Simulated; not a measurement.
Level of theory: DFT PBE, scalar-relativistic, plane waves, PAW. Cutoff 420 eV, Γ-centred meshes of about 0.25 Å⁻¹ or finer for metals and 0.3 Å⁻¹ for insulators (2π included), Gaussian smearing. No spin polarisation. Cell and atoms relax within the symmetry of the start, first on a coarse mesh.

One candidate of a structure search for KMgF3 was a cell proposed by chemical analogy (P6_3/mmc), with a guessed size:

```cif
data_structure
_symmetry_space_group_name_H-M 'P6_3/mmc'
_symmetry_Int_Tables_number 194
_cell_length_a 5.8556
_cell_length_b 5.8556
_cell_length_c 5.0918
_cell_angle_alpha 90.000
_cell_angle_beta 90.000
_cell_angle_gamma 120.000
_cell_volume 151.20
loop_
_atom_site_label
_atom_site_type_symbol
_atom_site_symmetry_multiplicity
_atom_site_Wyckoff_symbol
_atom_site_fract_x
_atom_site_fract_y
_atom_site_fract_z
_atom_site_occupancy
K1 K 2 d 0.66667 0.33333 0.25000 1
Mg1 Mg 2 a 0.00000 0.00000 0.00000 1
F1 F 6 h 0.85000 0.15000 0.75000 1
```

Question: What does it relax into?

Answer: It goes from P6_3/mmc at 15.1 Å³/atom to P6_3/mmc at 15.8 Å³/atom, and is of the hexagonal perovskite (2H) type. Conventional cell: a = 5.898 Å, c = 5.252 Å. K has 6 F at 2.95 Å, 6 F at 3.24 Å and 6 Mg at 3.65 Å; Mg is surrounded by 6 F at 2.00 Å, 2 Mg at 2.63 Å and 6 K at 3.65 Å; F is surrounded by 2 Mg at 2.00 Å, 2 F at 2.62 Å, 2 K at 2.95 Å, 4 F at 3.03 Å and 2 K at 3.24 Å.

```cif
data_structure
_symmetry_space_group_name_H-M 'P6_3/mmc'
_symmetry_Int_Tables_number 194
_cell_length_a 5.8977
_cell_length_b 5.8977
_cell_length_c 5.2518
_cell_angle_alpha 90.000
_cell_angle_beta 90.000
_cell_angle_gamma 120.000
_cell_volume 158.20
loop_
_atom_site_label
_atom_site_type_symbol
_atom_site_symmetry_multiplicity
_atom_site_Wyckoff_symbol
_atom_site_fract_x
_atom_site_fract_y
_atom_site_fract_z
_atom_site_occupancy
K1 K 2 d 0.66667 0.33333 0.25000 1
Mg1 Mg 2 a 0.00000 0.00000 0.00000 1
F1 F 6 h 0.85174 0.14826 0.75000 1
```

Question: How far does this end lie above the lowest KMgF3 cell of the search, and what is that cell?

Answer: It lies 105 meV/atom above the lowest cell, into which a cell as deposited in COD also relaxes. That cell is of the cubic perovskite type. Space group Pm-3m (No. 221), cubic, a = 4.055 Å. K is surrounded by 12 F at 2.87 Å and 8 Mg at 3.51 Å; Mg is surrounded by 6 F at 2.03 Å and 8 K at 3.51 Å; F is surrounded by 2 Mg at 2.03 Å, 4 K at 2.87 Å and 8 F at 2.87 Å. Counting F atoms around K and Mg (those within 1.25 times the shortest such distance or 1.15 times the sum of covalent radii, 1.27 where that leaves under three; a plus sign parts nearer from farther groups), the guess's end has K 6+6, Mg 6 and the lowest cell has K 12, Mg 6. The lowest cell has 13.3 Å³/atom and a gap of 6.96 eV on its mesh, against a gap of 6.33 eV for the guess's end.

Kohn–Sham gaps at this level usually fall short of measured ones. The guess's end is held by its symmetry and can be a saddle point. Forms with larger cells weren't tried and may lie lower. Some structure types and database cells were kept out of the candidates from the start, so a known form may be missing.

Time and hardware: 4 of the runs behind this (PBE cell relaxation; inputs of 5 to 10 atoms) took 13 s to 2.2 min of wall time each, on one thread of Arm Neoverse N1. Launch command: `dft run input.yaml --threads 1 --pin off --max-ram 2560MiB --backend cpu --events-out ev --progress --plain --runs-dir out`. The hosts were shared, and the program was a development build.
